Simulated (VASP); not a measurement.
# LiHS (Ama2) in VASP: single point with r2SCAN

Aim: the single point of LiHS with r2SCAN.

Program: VASP 6.6.1. These are calculated values, not measurements. Logs are shortened: lines on timing, memory, paths and dates and some standing lists are left out, and cuts for length are marked.

**1. Starting point**

The structure is orthorhombic, space group Ama2 (No. 40). The conventional cell has a = 6.114 Å, b = 5.579 Å, c = 5.476 Å, α = 90.00°, β = 90.00°, γ = 90.00°. Around Li (site symmetry 2) lie 4 S at 2.48 to 2.49 Å and 2 H at 2.84 Å. Around S (site symmetry m) lie 1 H at 1.34 Å. Around H (site symmetry m) lie 1 S at 1.34 Å.

**2. Single point, r2SCAN**

Input file POSCAR:

```
LiHS
1.0
   -6.1138026100      0.0000000000      0.0000000000
    0.0000000000     -2.7895496100      2.7381020200
    0.0000000000      2.7895496100      2.7381020200
Li S H
2 2 2
Direct
    0.5000000000      0.5016600000      0.5016600000
    0.0000000000      0.5016600000      0.5016600000
    0.2500000000      0.4753400000      0.9987600000
    0.7500000000      0.9987600000      0.4753400000
    0.7500000000      0.9834900000      0.1330900000
    0.2500000000      0.1330900000      0.9834900000
```

Input file INCAR.step1:

```
PREC     = Accurate       # precision mode
ENCUT    = 520            # plane-wave cutoff, eV
ISMEAR   = -5             # smearing method
SIGMA    = 0.1            # smearing width, eV
LREAL    = False          # projectors in reciprocal space
LASPH    = True           # aspherical terms in the spheres
NELM     = 100            # most SCF steps
GGA      = PE             # functional
ALGO     = Normal         # electronic algorithm
EDIFF    = 1E-4           # SCF threshold, eV
LWAVE    = True           # write WAVECAR
LCHARG   = False          # write CHGCAR
```

Input file INCAR.step2:

```
PREC     = Accurate       # precision mode
ENCUT    = 520            # plane-wave cutoff, eV
EDIFF    = 1E-6           # SCF threshold, eV
ISMEAR   = -1             # smearing method
SIGMA    = 0.1            # smearing width, eV
LREAL    = False          # projectors in reciprocal space
LASPH    = True           # aspherical terms in the spheres
NELM     = 100            # most SCF steps
ALGO     = Normal         # electronic algorithm
ISIF     = 2              # what is computed and relaxed
LWAVE    = False          # write WAVECAR
LCHARG   = False          # write CHGCAR
METAGGA  = R2SCAN         # meta-GGA
LMIXTAU  = True         
LORBIT   = 11             # projections on sites
ISTART   = 1
```

Input file KPOINTS:

```
Automatic mesh
0
Gamma
  4 7 7
```

Potentials or basis: VASP PAW PBE potentials, release 64 (Li_sv, S, H).

The run is started by

```sh
$ cat potpaw_PBE.64/Li_sv/POTCAR potpaw_PBE.64/S/POTCAR potpaw_PBE.64/H/POTCAR > POTCAR
$ cp INCAR.step1 INCAR
$ mpirun -np 1 vasp_std > vasp.out
$ cp INCAR.step2 INCAR
$ mpirun -np 1 vasp_std > vasp.out
```

OUTCAR:

```text
PREC = Accurate
   ENCUT = 520
   EDIFF = 1E-6
   ISMEAR = -1
   LREAL = False
   LASPH = True
   NELM = 100
   ISIF = 2
   METAGGA = R2SCAN
   LORBIT = 11
   ISTART = 1

 ion  position               nearest neighbor table
   1  0.500  0.502  0.502-   3 2.48   4 2.48   3 2.49   4 2.49
   2  0.000  0.502  0.502-   3 2.48   4 2.48   3 2.49   4 2.49
   3  0.250  0.475  0.999-   6 1.34   2 2.48   1 2.48   2 2.49   1 2.49
   4  0.750  0.999  0.475-   5 1.34   2 2.48   1 2.48   2 2.49   1 2.49
   5  0.750  0.983  0.133-   4 1.34
   6  0.250  0.133  0.983-   3 1.34

  LATTYP: Found a base centered orthorhombic cell.
 ALAT       =     5.4762040400
 B/A-ratio  =     1.0187895081
 C/A-ratio  =     1.1164307548

  Lattice vectors:

 A1 = (   0.0000000000,  -2.7895496100,   2.7381020200)
 A2 = (   0.0000000000,   2.7895496100,   2.7381020200)
 A3 = (  -6.1138026100,   0.0000000000,   0.0000000000)

Analysis of symmetry for initial positions (statically):
=====================================================================
 Subroutine PRICEL returns:
 Original cell was already a primitive cell.

 Routine SETGRP: Setting up the symmetry group for a
 base centered orthorhombic supercell.

 Subroutine GETGRP returns: Found  4 space group operations
 (whereof  2 operations were pure point group operations)
 out of a pool of  8 trial point group operations.

The static configuration has the point symmetry C_2 .
 The point group associated with its full space group is C_2v.

Analysis of symmetry for dynamics (positions and initial velocities):
=====================================================================
 Subroutine PRICEL returns:
 Original cell was already a primitive cell.

 Routine SETGRP: Setting up the symmetry group for a
 base centered orthorhombic supercell.

 Subroutine GETGRP returns: Found  4 space group operations
 (whereof  2 operations were pure point group operations)
 out of a pool of  8 trial point group operations.

The dynamic configuration has the point symmetry C_2 .
 The point group associated with its full space group is C_2v.

 Subroutine INISYM returns: Found  4 space group operations
 (whereof  2 operations are pure point group operations),
 and found     1 'primitive' translations

----------------------------------------------------------------------------------------

                                     Primitive cell

  volume of cell :      93.3953

  direct lattice vectors                    reciprocal lattice vectors
    -6.113802610  0.000000000  0.000000000    -0.163564325  0.000000000  0.000000000
     0.000000000 -2.789549610  2.738102020     0.000000000 -0.179240404  0.182608243
     0.000000000  2.789549610  2.738102020     0.000000000  0.179240404  0.182608243

  length of vectors
     6.113802610  3.908809243  3.908809243     0.163564325  0.255876715  0.255876715

  position of ions in fractional coordinates (direct lattice)
     0.500000000  0.501660000  0.501660000
     0.000000000  0.501660000  0.501660000
     0.250000000  0.475340000  0.998760000
     0.750000000  0.998760000  0.475340000
     0.750000000  0.983490000  0.133090000
     0.250000000  0.133090000  0.983490000

  ion indices of the primitive-cell ions
   primitive index   ion index
                 1           1
                 2           2
                 3           3
                 4           4
                 5           5
                 6           6

----------------------------------------------------------------------------------------

 KPOINTS: Automatic mesh

Automatic generation of k-mesh.
 Grid dimensions read from file:
 generate k-points for:    4    7    7

 Generating k-lattice:

  Cartesian coordinates                     Fractional coordinates (reciprocal lattice)
    -0.040891081  0.000000000  0.000000000     0.250000000  0.000000000  0.000000000
     0.000000000 -0.025605772  0.026086892     0.000000000  0.142857143  0.000000000
     0.000000000  0.025605772  0.026086892     0.000000000  0.000000000  0.142857143

  Length of vectors
     0.040891081  0.036553816  0.036553816

  Shift w.r.t. Gamma in fractional coordinates (k-lattice)
     0.000000000  0.000000000  0.000000000

 Subroutine IBZKPT returns following result:
 ===========================================

 Found     48 irreducible k-points:

 Following reciprocal coordinates:
            Coordinates               Weight
  0.000000  0.000000  0.000000      1.000000
  0.250000  0.000000  0.000000      2.000000
  0.500000  0.000000  0.000000      1.000000
  0.000000  0.142857  0.000000      4.000000
  0.250000  0.142857  0.000000      8.000000
  0.500000  0.142857  0.000000      4.000000
[... 16 lines left out ...]
  0.250000 -0.428571  0.142857      8.000000
  0.500000 -0.428571  0.142857      4.000000
 [... further k-points ...]
   k-points           NKPTS =     48   k-points in BZ     NKDIM =     48   number of bands    NBANDS=     14
   number of dos      NEDOS =    301   number of ions     NIONS =      6
   total plane-waves  NPLWV =  43200
   dimension x,y,z NGX =    48 NGY =   30 NGZ =   30
   dimension x,y,z NGXF=    96 NGYF=   60 NGZF=   60
   ions per type =               2   2   2
   NGX,Y,Z   is equivalent  to a cutoff of  13.05, 12.76, 12.76 a.u.
   NGXF,Y,Z  is equivalent  to a cutoff of  26.10, 25.52, 25.52 a.u.
 SYSTEM =  unknown system
   PREC   = accura    normal or accurate (medium, high low for compatibility)
   ISTART =      1    job   : 0-new  1-cont  2-samecut
   ICHARG =      0    charge: 1-file 2-atom 10-const
   ISPIN  =      1    spin polarized calculation?
   LNONCOLLINEAR =      F non collinear calculations
   LSORBIT =      F    spin-orbit coupling
   LASPH  =      T    aspherical Exc in radial PAW
   ENCUT  =  520.0 eV  38.22 Ry    6.18 a.u.  11.37  7.27  7.27*2*pi/ulx,y,z
   NELM   =    100;   NELMIN=  2; NELMDL=  0     # of ELM steps
   EDIFF  = 0.1E-05   stopping-criterion for ELM
   LREAL  =      F    real-space projection
   EDIFFG = 0.1E-04   stopping-criterion for IOM
   NSW    =      0    number of steps for IOM
   IBRION =     -1    ionic relax: 0-MD 1-quasi-New 2-CG
   NFREE  =      0    steps in history (QN), initial steepest desc. (CG)
   ISIF   =      2    stress and relaxation
   ISYM   =      2    0-nonsym 1-usesym 2-fastsym
   POTIM  = 0.5000    time-step for ionic-motion
   TEBEG  =    0.0;   TEEND  =   0.0 temperature during run
   PSTRESS=    0.0 pullay stress
   NELECT =      20.0000    total number of electrons
   NUPDOWN=      -1.0000    fix difference up-down
   EMIN   =  10.00;   EMAX   =-10.00  energy-range for DOS
   EFERMI =   0.00;   METHOD = LEGACY
   ISMEAR =    -1;   SIGMA  =   0.10  broadening in eV -4-tet -1-fermi 0-gaus
   EFERMI_NEDOS =   21; number of points for ismear=-14 and -15
   IALGO  =     38    algorithm
   IMIX   =      4    mixing-type and parameters
     AMIX     =   0.40;   BMIX     =  1.00
     AMIX_MAG =   1.60;   BMIX_MAG =  1.00
  volume/ion in A,a.u.               =      15.57       105.04
  Fermi-wavevector in a.u.,A,eV,Ry     =   0.979437  1.850867 13.052023  0.959297
  Thomas-Fermi vector in A             =   2.110290
   LORBIT       =     11    0 simple, 1 ext, 2 COOP (PROOUT), +10 PAW based schemes
   METAGGA = R2SCAN    functional components
   LHFCALC =     F    Hartree Fock is set to
   AEXX    =    0.0000 exact exchange contribution
   IVDW    =     0    specifies the selected vdW correction
   LEPSILON=     F    determine dielectric tensor
   LRPA    =     F    only Hartree local field effects (RPA)
 non-spin polarized calculation
  energy-cutoff  :      520.00
  volume of cell :       93.40
 maximum number of plane-waves:      2539
 NGX is ok and might be reduce to    48
   NGX = 23   NGY = 15   NGZ = 15

 number of electron      19.9999992 magnetization

 Free energy of the ion-electron system (eV)
  ---------------------------------------------------
  ext. energy  EPLUGINS =         0.00000000
  ---------------------------------------------------
  free energy    TOTEN  =       -33.00681180 eV

  energy without entropy =      -33.00681180  energy(sigma->0) =      -33.00681180

 E-fermi :   2.0259     XC(G=0):  -8.1993

 val. band max:        0.0090367072   @ k =   0.0000   0.0000   0.0000
 cond. band min:       4.0367250765   @ k =   0.0000   0.0000   0.0000
 fundamental gap:      4.0276883693
 Fermi energy:         2.0259380212

 k-point     1 :       0.0000    0.0000    0.0000
  band No.  band energies     occupation
      1     -45.5826      2.00000
      2     -45.5759      2.00000
      3     -12.7808      2.00000
      4     -12.3496      2.00000
      5      -3.3131      2.00000
      6      -3.2599      2.00000
      7      -2.1354      2.00000
      8      -0.6430      2.00000
      9      -0.5882      2.00000
     10       0.0090      2.00000
     11       4.0367      0.00000
     12       4.2788      0.00000
     13       5.7897      0.00000
     14       5.9496      0.00000

 k-point     2 :       0.2500    0.0000    0.0000
  band No.  band energies     occupation
      1     -45.5816      2.00000
      2     -45.5769      2.00000
      3     -12.7218      2.00000
      4     -12.4172      2.00000
      5      -3.2978      2.00000
      6      -3.2597      2.00000
      7      -1.8927      2.00000
      8      -0.6575      2.00000
      9      -0.6103      2.00000
     10      -0.4187      2.00000
[... 362 lines left out ...]
 k-point    24 :       0.5000   -0.4286    0.1429
  band No.  band energies     occupation
      1     -45.5788      2.00000
      2     -45.5787      2.00000
      3     -12.3460      2.00000
      4     -12.1769      2.00000
      5      -5.1634      2.00000
      6      -3.5382      2.00000
      7      -2.4293      2.00000
      8      -1.0908      2.00000
      9      -0.7431      2.00000
     10      -0.6227      2.00000
     11       5.5270      0.00000
     12       6.7909      0.00000
     13       7.4486      0.00000
     14       7.6810      0.00000

 [... further k-points ...]
[... 5 lines left out ...]
  --------------------------------------------------------------------------------------
  -------------------------------------------------------------------------------------
  Total       -0.0611849      0.1851579      0.1914753      0.0000000      0.0000000      0.0000000
  in kB       -1.0496145      3.1763446      3.2847187      0.0000000      0.0000000      0.0000000
  external PRESSURE =       1.8038162 kB  Pullay stress =       0.0000000 kB

 VOLUME and BASIS-vectors are now :
 -----------------------------------------------------------------------------
  energy-cutoff  :      520.00
  volume of cell :       93.40
      direct lattice vectors                 reciprocal lattice vectors
    -6.113802610  0.000000000  0.000000000    -0.163564325  0.000000000  0.000000000
     0.000000000 -2.789549610  2.738102020     0.000000000 -0.179240404  0.182608243
     0.000000000  2.789549610  2.738102020     0.000000000  0.179240404  0.182608243

 POSITION                                       TOTAL-FORCE (eV/Angst)
 -----------------------------------------------------------------------------------
     -3.05690      0.00000      2.74719        -0.000000      0.000000      0.009766
      0.00000      0.00000      2.74719        -0.000000      0.000000      0.009766
     -1.52845      1.46011      4.03624        -0.000000     -0.063370      0.078532
     -4.58535     -1.46011      4.03624        -0.000000      0.063370      0.078532
     -4.58535     -2.37223      3.05731         0.000000     -0.089517     -0.088297
     -1.52845      2.37223      3.05731        -0.000000      0.089517     -0.088297
 -----------------------------------------------------------------------------------
    total drift:                               -0.000000     -0.000006      0.035815

  FREE ENERGIE OF THE ION-ELECTRON SYSTEM (eV)
  ---------------------------------------------------
  free  energy   TOTEN  =       -33.0068118034 eV

  energy  without entropy=      -33.0068118032  energy(sigma->0) =      -33.00681180

 total charge

# of ion       s       p       d       tot
------------------------------------------
    1        2.013   0.016   0.000   2.029
    2        2.013   0.016   0.000   2.029
    3        1.307   2.516   0.000   3.823
    4        1.307   2.516   0.000   3.823
    5        0.559   0.041   0.000   0.600
    6        0.559   0.041   0.000   0.600
--------------------------------------------------
tot          7.757   5.146   0.000  12.903
```

It took 2.2 min on 1 thread of Intel Xeon Platinum 8488C (Sapphire Rapids), shared host; peak memory 0.24 GiB.

Results:

| Item | Value |
| --- | --- |
| Free energy | -33.0068 eV |
| Largest force | 0.126 eV/Å |
| Band gap on the k mesh | 4.03 eV, direct |
| Valence electrons inside the program's atomic spheres | Li 2.03; S 3.82; H 0.60 |

Forces in eV/Å, atoms in the order of the input:
```
Li   0.000  0.000  0.010
Li   0.000  0.000  0.010
S    0.000 -0.063  0.079
S    0.000  0.063  0.079
H    0.000 -0.090 -0.088
H    0.000  0.090 -0.088
```

Caveat: the cutoff is under 1.25 times the usual one of these potentials, so pressure, stress and relaxed cells hold a basis-set (Pulay) error; the PAW data sets were made with another functional, which shifts forces and pressure a little; an odd mesh through Γ misses points on the zone boundary, where band edges often lie.
